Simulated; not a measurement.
This script for the DFT code, driven from Python starts 3 runs on ThRu2, space group Fd-3m. What input does the engine get in each?

Script `xc_thru2.py`:
```python
"""Functional comparison for ThRu2 (totals differ with the potentials too)."""

import dft as az
import pandas as pd

lattice = az.Lattice.of(
    (0.0, 3.826, 3.826),
    (3.826, 0.0, 3.826),
    (3.826, 3.826, 0.0),
)
sites = [
    ("Th", (0.0, 0.0, 0.0)),
    ("Th", (0.25, 0.25, 0.25)),
    ("Ru", (0.625, 0.625, 0.625)),
    ("Ru", (0.125, 0.625, 0.625)),
    ("Ru", (0.625, 0.625, 0.125)),
    ("Ru", (0.625, 0.125, 0.625)),
]
cell = az.Crystal(lattice=lattice)
for symbol, position in sites:
    cell = cell.atom(symbol, position)

base = cell.calculation()
base = base.pseudopotentials("paw")
base = base.basis(37 * az.Ry)
base = base.kpoints(5, center="gamma")
base = base.occupations("fermi_dirac", width=0.1).scf(tolerance=1e-09)
base = base.forces().stress()

rows = []
for value in ["r2scan", "lda", "blyp"]:
    data = base.functional(value).run(threads=1).report
    rows.append((value, data["free_energy_ev"] / len(data["lattice"]["sites"]), data["n_iterations"], sum(data["stress_gpa"][i][i] for i in range(3)) / 3, max(abs(f) for row in data["forces_ev_ang"] for f in row), data["n_kpoints"]))

table = pd.DataFrame(rows, columns=["functional", "F/atom (eV)", "iterations", "P (GPa)", "max component (eV/A)", "k-points"])
print(table.round(5).to_string(index=False))
```

Run 1:
```yaml
crystal:
  lattice:
    - [0.0, 3.826, 3.826]
    - [3.826, 0.0, 3.826]
    - [3.826, 3.826, 0.0]
  atoms:
    - { symbol: Th, position: [0.0, 0.0, 0.0] }
    - { symbol: Th, position: [0.25, 0.25, 0.25] }
    - { symbol: Ru, position: [0.625, 0.625, 0.625] }
    - { symbol: Ru, position: [0.125, 0.625, 0.625] }
    - { symbol: Ru, position: [0.625, 0.625, 0.125] }
    - { symbol: Ru, position: [0.625, 0.125, 0.625] }
basis:
  ecutwfc: 503.410645550778
kpoints:
  mp_grid:
    grid: [5, 5, 5]
    shift: [0.0, 0.0, 0.0]
hamiltonian:
  xc: r2scan
  pseudopotentials:
    kind: paw
scf:
  convergence:
    dr2_threshold: 1.0e-09
  occupations:
    method: fermi_dirac
    width: 0.1
output:
  forces: true
  stress: true
```

Run 2, against run 1:
```diff
-  xc: r2scan
+  xc: lda
```

Run 3, against run 1:
```diff
-  xc: r2scan
+  xc: blyp
```

```console
$ python xc_thru2.py
DeckWarning: output.stress: scf.convergence.dr2_threshold = 1e-9 eV is looser than the 6e-10 eV advised for a printed stress (1e-10 eV for each atom of the cell: 6). What an SCF threshold leaves in a [...]
functional  F/atom (eV)  iterations  P (GPa)  max component (eV/A)  k-points
    r2scan  -8342.30432          10 -1.09419                   0.0        10
       lda  -8129.91397           8 -9.25566                   0.0        10
      blyp  -8350.41106           9 10.67321                   0.0        10
```
(Warnings from the package without file and line, shortened.)

From lowest to highest: LDA (-9.3 GPa), r2SCAN (-1.1 GPa) and BLYP (10.7 GPa). At a fixed cell a lower pressure usually means a smaller equilibrium volume, so LDA prefers the smallest cell and BLYP the largest.

BLYP can be off by several per cent in the lattices of metals, and by several GPa in the pressure at a fixed cell. The mesh is modest for a metal, so energies can be off by several to tens of meV an atom and pressures by half a GPa or more; differences at equal mesh fare better. Forces vanish by symmetry here and test nothing. Pressure is positive in compression. Spin-orbit coupling, which matters for elements this heavy, is left out. The structure is a deposited one; some such entries were measured under pressure or heat, so a shift against it needn't be the functional's error alone. Total energies of different functionals can't be compared; pressures, moments and gaps at this one structure can. Finished in 21 s on 1 thread of Arm Neoverse V2 (shared host), peak memory 0.8 GiB.
